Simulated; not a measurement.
**TaRu: course of a relaxation**

Theory: DFT r2SCAN, scalar-relativistic, plane waves, PAW. (500 eV cutoff, 14×14×14 k-mesh, Gaussian smearing of 0.10 eV, no spin polarisation)

What was changed: relaxed at -3 GPa.

Spin–orbit coupling is left out, which can shift energies with elements as heavy as these.

Command:

```bash
dft run input.yaml --threads 1 --pin off --max-ram 2560MiB --backend cpu --events-out ev --progress --plain --runs-dir out
```

Input:

```yaml
crystal:
  lattice:
    - [3.1845642465, 0.0, 0.0]
    - [0.0, 3.1845642465, 0.0]
    - [0.0, 0.0, 3.1845642465]
  atoms:
    - { symbol: Ta, position: [0.5, 0.5, 0.5] }
    - { symbol: Ru, position: [0.0, 0.0, 0.0] }
basis:
  ecutwfc: 500
kpoints:
  mp_grid: { grid: [14, 14, 14] }
hamiltonian:
  xc: r2scan
scf:
  occupations: { method: gaussian, width: 0.1 }
output:
  forces: true
  stress: true
  eigenvalues: true
relax:
  adjacent_minimum: "off"
  f_tol: 0.008
  max_steps: 50
  cell: { stress_tol: 0.08, p_target: -3.0 }
```

F is the free energy. Steps run on the plane waves of an earlier cell, but the last one, and at times one on the way, on a freshly chosen basis, so a repeated geometry can differ a little in energy. The relaxation lowers the enthalpy F + PV at the target pressure, so F itself can rise.

At step 2 F + PV rises: a step can overshoot before the optimiser corrects it.

Steps:

```tsv
step	F − F(1) (eV)	largest force component (eV/Å)	V (Å³/atom)	P (GPa)
1	0.0000	0.000	16.148	-7.10
2	-0.0008	0.000	15.271	7.84
3	-0.0165	0.000	15.898	-3.26
4	-0.0172	0.000	15.881	-2.99
5	-0.0169	0.000	15.881	-3.00
```

Relaxed structure:

```yaml
crystal:
  lattice:
    - [3.16691, 0.00000, 0.00000]
    - [0.00000, 3.16691, 0.00000]
    - [0.00000, 0.00000, 3.16691]
  atoms:
    - { symbol: Ta, position: [0.50000, 0.50000, 0.50000] }
    - { symbol: Ru, position: [0.00000, 0.00000, 0.00000] }
```

It takes space group Pm-3m (No. 221, cubic). Conventional cell: a = 3.167 Å, b = 3.167 Å, c = 3.167 Å, α = 90.00°, β = 90.00°, γ = 90.00°. Ta (site symmetry m-3m) has 8 Ru at 2.74 Å as nearest neighbours. Ru (site symmetry m-3m) has 8 Ta at 2.74 Å as nearest neighbours.

The run converged. The run took 38 s on 1 thread of Intel(R) Xeon(R) Platinum 8259CL CPU @ 2.50GHz (Skylake/Cascade Lake), on a shared host, peak memory 0.52 GiB.